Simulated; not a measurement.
**SnCl2, one structure, two calculations**

Cell: a COD entry whose atoms were relaxed with PBE, the cell held.

```cif
data_SnCl2
_symmetry_space_group_name_H-M 'Pnma'
_symmetry_Int_Tables_number 62
_cell_length_a 7.7930
_cell_length_b 4.4300
_cell_length_c 9.2070
_cell_angle_alpha 90.000
_cell_angle_beta 90.000
_cell_angle_gamma 90.000
loop_
_atom_site_label
_atom_site_type_symbol
_atom_site_symmetry_multiplicity
_atom_site_Wyckoff_symbol
_atom_site_fract_x
_atom_site_fract_y
_atom_site_fract_z
Sn Sn 4 c 0.2309 0.2500 0.9275
Cl5 Cl 4 c 0.0172 0.2500 0.1534
Cl9 Cl 4 c 0.6435 0.2500 0.9211
```

One atom of each set is listed.

First run. Level of theory: DFT, PBE, plane waves and PAW, scalar-relativistic, 420 eV cutoff, Γ-centred 4×6×3 k-points, Fermi–Dirac smearing 0.01 eV.

| site | V_zz (10²¹ V/m²) | η |
| --- | --- | --- |
| Sn | -6.51 | 0.80 |
| Cl5 | 5.92 | 0.14 |
| Cl9 | -6.35 | 0.56 |

Second run. The same atoms and settings, except that the functional is r2SCAN and the cutoff is 500 eV.

Q: What does the second run give?

A: 

| site | V_zz | η | change of V_zz |
| --- | --- | --- | --- |
| Sn | -7.25 | 0.70 | -0.74 |
| Cl5 | 5.98 | 0.12 | +0.06 |
| Cl9 | -6.41 | 0.60 | -0.06 |

The largest change of V_zz is on Sn, from -6.51 to -7.25. In per cent, |V_zz| changes by +11 on Sn, +1 on Cl (all sites that start above 0.5). Isomer shifts (Sn against SnO₂, from the density at the nucleus and a line fitted to measured compounds for each functional; the lines scatter by about 0.1 mm/s, so smaller changes between functionals mean little): Sn 4.15 → 4.19 mm/s.

Without spin–orbit coupling (the program notes it for Sn) the gradients can shift by some per cent, and by up to a factor of two, as the program warns.
For the second run: With these PAW files V_zz is typically within 2 to 3 % of all-electron values, but misses above 10 % occur on Sn.

Of two timed runs behind this (inputs of 12 atoms), the shorter took 87 s of wall time and the longer 90 s, on one thread of Arm Neoverse V2. Launch command: `dft run input.yaml --threads 1 --pin off --max-ram 3072MiB --backend cpu --events-out ev --progress --plain --runs-dir out`. The hosts were shared with other jobs. The program was a development build.
